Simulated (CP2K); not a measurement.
Crystal: ScTe.

```
Te Sc
1.0
     4.12200    0.00000    0.00000
    -2.06100    3.56976    0.00000
     0.00000    0.00000    6.73500
Te Sc
2 2
Direct
  0.66667 0.33333 0.75000
  0.33333 0.66667 0.25000
  0.00000 0.00000 0.50000
  0.00000 0.00000 0.00000
```

Base run:

- Program: CP2K 2026.2
- Functional: PBE
- Potentials or basis: POTENTIAL_UZH Te GTH-PBE-q6, Sc GTH-PBE-q11; ccGRB-D basis
- Density cutoff: 6123 eV
- k mesh: 8 × 8 × 4
- Occupations: fermi-dirac, width 0.05 eV
- Spin: no spin polarisation

Its results: band gap on the k mesh none (metal or under the smearing width); pressure 4.0 GPa.

Problem. The run is repeated on the same cell with these changes: potentials or basis from POTENTIAL_UZH Te GTH-PBE-q6, Sc GTH-PBE-q11; ccGRB-D basis to POTENTIAL_UZH Te GTH-PBE-q6, Sc GTH-PBE-q11; DZVP-MOLOPT-PBE-GTH basis; basis sets from Te ccGRB-D-q6, Sc ccGRB-D-q11 to Te DZVP-MOLOPT-PBE-GTH-q6, Sc DZVP-MOLOPT-PBE-GTH-q11. What comes out?

Solution. Band gap on the k mesh none (metal or under the smearing width); pressure 2.8 GPa.

Caveats: the basis of atomic orbitals isn't converged, which shifts pressures, moduli and gaps.

Timing: of two timed runs behind this (inputs of 4 atoms), the shorter took 34 s of wall time and the longer 54 s, on one thread of Arm Neoverse V1. Launch command: `OMP_NUM_THREADS=1 cp2k.psmp -i scte_charges.inp -o scte_charges.out`. The hosts were shared, so the times are rough.
